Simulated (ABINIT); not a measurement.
Set up this calculation in ABINIT 10.8.3 (patched build), as the native input.

```yaml
Task: single point
Functional: PBEsol
Potentials_or_basis: PseudoDojo NC SR PBEsol v0.4.1 standard
Cutoff: 1034 eV
k_mesh: 7 × 7 × 7
Occupations: fermi-dirac, width 0.05 eV
Spin: no spin polarisation
```

The system is In2Au.

```xyz
3
Lattice="0.0000 3.2510 3.2510 3.2510 0.0000 3.2510 3.2510 3.2510 0.0000" Properties=species:S:1:pos:R:3 pbc="T T T"
Au    0.0000    0.0000    0.0000
In    4.8765    4.8765    4.8765
In    1.6255    1.6255    1.6255
```

These files were run (other wordings do the same):

run.abi

```
# Pseudopotentials
pp_dirpath "./"
pseudos "Au.upf, In.upf"

# Structure
acell 3*1.0
rprim
     0.0000000000     6.1434996312     6.1434996312
     6.1434996312     0.0000000000     6.1434996312
     6.1434996312     6.1434996312     0.0000000000
ntypat 2
znucl 79 49
natom 3
typat 1 2 2
xred
     0.0000000000     0.0000000000     0.0000000000
     0.7500000000     0.7500000000     0.7500000000
     0.2500000000     0.2500000000     0.2500000000

# Plane-wave basis
ecut 38.0

# k points
kptopt 1
ngkpt 7 7 7
nshiftk 1
shiftk 0.0 0.0 0.0

# Exchange and correlation
ixc -116133

# Bands and occupations
nband 27
occopt 3
tsmear 0.00183747

# SCF cycle
nstep 100
tolvrs 1.0e-10

# Output
iomode 3
prtwf 0
prtden 0
prteig 0
prtebands 0
```

Potentials or basis: PseudoDojo NC SR PBEsol v0.4.1 standard.

Command:

```sh
$ abinit run.abi > log 2>&1
```

It gave:

| Item | Value |
| --- | --- |
| Pressure | 1.6 GPa |
| Band gap on the k mesh | none (metal or under the smearing width) |
| Valence electrons inside the program's atomic spheres | Au 15.54; In 9.89 |

Wall time 97 s on 1 thread of Intel(R) Xeon(R) 6975P-C (Granite Rapids), with other jobs on the host, peak memory 0.13 GiB.
